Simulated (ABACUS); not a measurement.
SrAlGeH under changes of volume

One of the cells (19.570 Å³/atom); the others are scaled copies at fixed shape and fractional positions:

```
Sr Ge Al H
1.0
     4.26579    0.00000    0.00000
    -2.13290    3.69428    0.00000
     0.00000    0.00000    4.96727
Sr Ge Al H
1 1 1 1
Direct
  0.33333 0.66667 0.00460
  0.66667 0.33333 0.56130
  0.00000 0.00000 0.45805
  0.00000 0.00000 0.10525
```

The cell comes from a database or a generator and needn't be the stable form of this composition.

| Property | Result |
| --- | --- |
| Program | ABACUS 3.10.1 |
| Functional | PBE |
| Potentials or basis | PseudoDojo NC SR 0.4.1 PBE standard |
| Cutoff | 1075 eV |
| Density cutoff | 4299 eV |
| Basis | plane waves |
| k mesh | 7 × 7 × 6 |
| Occupations | fermi-dirac, width 0.05 eV |
| Spin | no spin polarisation |

| volume (Å³/atom) | energy over the lowest point (meV/atom) | pressure (GPa) | gap on the mesh (eV) | largest force (eV/Å) |
| --- | --- | --- | --- | --- |
| 18.396 | 14.59 | 4.0 | 0.72 | 0.148 |
| 18.787 | 6.50 | 2.6 | 0.72 | 0.088 |
| 19.178 | 1.74 | 1.3 | 0.71 | 0.046 |
| 19.570 | 0.00 | 0.1 | 0.70 | 0.044 |
| 19.961 | 0.97 | -0.9 | 0.69 | 0.074 |
| 20.353 | 4.39 | -1.9 | 0.68 | 0.121 |
| 20.744 | ? | ? | ? | ? |

**Question.** What does the run at 20.744 Å³/atom give?

**Answer.** Energy over the lowest point 10.01 meV/atom; pressure -2.7 GPa; gap on the mesh 0.67 eV; largest force 0.162 eV/Å.

Worked out: A Birch-Murnaghan fit of order 3 (a polynomial in V^(-2/3)) to the other rows has its minimum at 19.62 Å³/atom with B0 = V·E''(V) = 55 GPa and B' = 4.2 at fixed shape and positions, which overstates the stiffness. It gives 10.00 meV/atom at 20.744 Å³/atom, against the run's 10.01, and -dE/dV = -2.7 GPa, against -2.7. A straight line through the other rows of the gap, of slope -0.423 eV per unit of ln V, extrapolates to 0.67 eV, against the run's 0.67.

Energies are extrapolated to zero smearing.

Caveats: an odd mesh through Γ misses points on the zone boundary, where band edges often lie. Spin-orbit coupling on Ge, Sr is left out.

Cost: 7 timed runs behind this (PBE equation of state; inputs of 4 atoms) took 22 to 28 s of wall time each (median 24 s), on 4 MPI ranks of Intel Xeon Platinum 8259CL (Skylake/Cascade Lake). Launch command: `OMP_NUM_THREADS=1 mpirun -np 4 abacus > log`. The hosts were shared, so the times are rough.
